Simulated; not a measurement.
## BeS: Li interstitial

Level of theory: DFT PBE, scalar-relativistic, plane waves, PAW. (420 eV cutoff, 2×2×2 k-mesh, shifted by half a step, Gaussian smearing of 0.01 eV, collinear spin in charge 0 alone)

Host crystal, relaxed:

```
Be S
1.0
     0.00000    2.43806    2.43806
     2.43806    0.00000    2.43806
     2.43806    2.43806    0.00000
Be S
1 1
Direct
  0.00000 0.00000 0.00000
  0.75000 0.75000 0.75000
```

Supercell of 32 atoms, rows in host cell vectors: 1 1 1; 1 1 -3; -3 1 1. Atoms relax at the host's cell, keeping the symmetry that the supercell leaves at the site. The cell is small, so energies carry finite-size errors of tenths of an eV. The host's Kohn–Sham gap is 3.15 eV. Atoms are taken from and returned to the elements' standard states. Charged cells are corrected for image charges with the computed static dielectric tensor (mean 7.3) and aligned with the host's potential at far atoms (alignment terms reach 0.09 eV). No band-filling term is added, and the Fermi level counts from the host's valence band top.

Defect: Li interstitial set at (0.250, 0.250, 0.250) of the host cell. Before relaxation its nearest neighbours are 4 Be at 2.11 Å, 6 S at 2.44 Å.

```tsv
charge	E_f at the valence band top (eV)	over the neutral state (eV)	moment (μB)	largest move (Å)	atoms near the site
+1	-1.31	-3.22	0.00	0.14	4 Be at 2.25 Å, 6 S at 2.44 Å
0	1.91	0.00	0.50	0.14	4 Be at 2.25 Å, 6 S at 2.44 Å
```

Among the charges computed the stable one is +1 at the valence band top and stays so across the gap. In charge 0 the extra carrier would gain by moving to a band edge of the host, so it isn't bound in the gap. In charge 0 the cell has partly filled bands: a level of the defect may be part filled, the carrier may sit in the host's bands, or levels may cross between the k points, so transitions that involve it are doubtful. Other sites of the defect weren't tried. Fractional moments come from partly filled bands of the small cell.

Run times: 6 of the runs behind this took 3.3 to 42 s of wall time each (median 6 s), on 1 to 10 threads of Arm Neoverse V1 or Intel Xeon Platinum 8259CL (Skylake/Cascade Lake), where recorded. For example: PBE single point (32 atoms), 4.5 s on 4 threads; PBE relaxation (2 runs, 33 atoms), 7.4 to 42 s each on 4 threads. Launch command of the longest: `dft run input.yaml --threads 4 --pin off --max-ram 6144MiB --backend cpu --events-out ev --progress --plain --runs-dir out`. Each time covers all that its run computed. Some machines were shared, so the times are rough. The program was a development build.
